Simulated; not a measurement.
# KCl and a denser form

The calculation used an electronic-structure code, DFT PBE, scalar-relativistic, plane waves, PAW. Settings: cutoff 420 eV, Γ-centred meshes spaced at most about 0.3 Å⁻¹ (2π included), Gaussian smearing. No spin polarisation.

These are static total energies at zero pressure. All cells are relaxed at this level.

```json
{"form": "A", "space group": "Fm-3m (No. 225)", "conventional cell": "a = 6.378 Å", "V (Å³/atom)": "32.44", "E over A (meV/atom)": "0"}
{"form": "B", "space group": "Pm-3m (No. 221)", "conventional cell": "a = 3.835 Å", "V (Å³/atom)": "28.21", "E over A (meV/atom)": "78"}
```

Q: Estimate the pressure at which B overtakes A in enthalpy, neglecting compression.

A: With H = E + PV and fixed volumes, the enthalpies cross at P = ΔE/(V_A − V) for a denser form of volume V). For B: 0.078 eV / 4.23 Å³ = 0.0184 eV/Å³ = 3.0 GPa. (1 eV/Å³ = 160.2 GPa.) The more open form is usually the softer one, so ΔV shrinks under load and the true crossing tends to lie higher; dense phases that weren't computed may step in before it.

Q: How much more entropy per atom would B need to be favoured over A at 300 K and zero pressure?

A: ΔS = ΔE/T = 0.078 eV / 300 K, and with k_B = 8.617×10⁻⁵ eV/K that is 3.0 k_B per atom. Vibrational entropies of polymorphs differ by a few tenths of k_B per atom as a rule, so this is out of reach.

Origin: A and B, each reached from a cell as deposited in COD, among other starts.
